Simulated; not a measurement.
**A vibration from a frozen displacement in Al₂O₃**

The calculation used DFT LDA, scalar-relativistic, plane waves, PAW. The runs took a 420 eV cutoff, a Γ-centred 9×9×9 mesh and Gaussian smearing (0.05 eV). No spin polarisation. Energies are free energies at this smearing, counted from the undisturbed cell; pressure is positive in compression.

The starting cell (as given, not relaxed at this level; it stands at -3.9 GPa; this form isn't the usual structure):

```xyz
5
Lattice="1.5008 0.8665 5.7667 -1.5008 0.8665 5.7667 0.0000 -1.7330 5.7667" Properties=species:S:1:pos:R:3 pbc="T T T"
Al    0.0000    0.0000   13.9623
Al    0.0000    0.0000    5.3066
O     0.0000    0.0000   16.8128
O     0.0000    0.0000    7.2293
O     0.0000    0.0000    3.3475
```

Every Al atom is moved by x along the Cartesian unit vector (1.000, 0.000, 0.000); the cell and all other atoms stay fixed. The cell's volume is 45.00 Å³; the moved atoms weigh 53.963 u together and the others 47.997 u.

| x (Å) | ΔE (meV/cell) | total force on the moved atoms along the move (eV/Å) | pressure (GPa) |
| --- | --- | --- | --- |
| -0.2000 | 721.66 | 7.5994 | 3.3512 |
| -0.1000 | 173.26 | 3.5127 | -2.1339 |
| 0.0000 | 0.00 | 0.0000 | -3.9135 |
| 0.0500 | 42.87 | -1.7207 | -3.4708 |
| 0.1500 | 396.53 | -5.4480 | 0.1246 |

What frequency belongs to this motion?

The force constant is k = −dF/dx = 34.652 eV/Å², from the parabola through x = -0.1000, 0 and 0.0500. In every cell the moved atoms swing against the rest, so the mass is μ = m₁m₂/(m₁ + m₂) = 25.403 u, and ν̃ = 521.5 cm⁻¹ × √(|k|/μ) = 609 cm⁻¹, at this cell's pressure of -3.9 GPa. The pattern needn't be a normal mode: ν̃² is then a weighted mean of the squared nonzero frequencies at the zone centre of this cell, taken without macroscopic field, so it lies between the lowest and the highest of them.

How far does the harmonic law reach?

At x = -0.200 Å, kx²/2 = 693.03 meV against the computed 721.66 meV (+4.1 %): the well is still close to harmonic there.

The restoring force is strong, as expected for short, polar Al–O bonds. The displacement runs within the layers, so it compresses some bonds of both the octahedral Al and the five-coordinate Al, whose in-plane bonds are especially short. Short-range repulsion on the compressed side outweighs the softening of the stretched bonds, which explains why the well steepens at larger amplitude.

A mirror plane makes x and -x equivalent, so the energy has no cubic term and the force no quadratic one. The parabola through unequally spaced points admits such a term and absorbs part of the quartic stiffening. The quoted 34.652 eV/Å² and 609 cm⁻¹ are therefore slightly too high, and the departure from harmonicity is somewhat larger than +4.1 %.

The pressure rises with displacement in either direction, which means that this motion stiffens on compression. Since the starting cell is under tension, letting it contract would probably raise the frequency. The positive curvature shows resistance to this one displacement, not dynamical stability of the structure, which would also require modes away from the zone centre.

Cost: 5 of the runs behind this (LDA single point; inputs of 5 atoms) took 23 to 26 s of wall time each (median 26 s), on one thread of Intel Xeon at 2.5 GHz (Skylake/Cascade Lake), where recorded. Some hosts were shared, so the times are rough. The program was a development build.
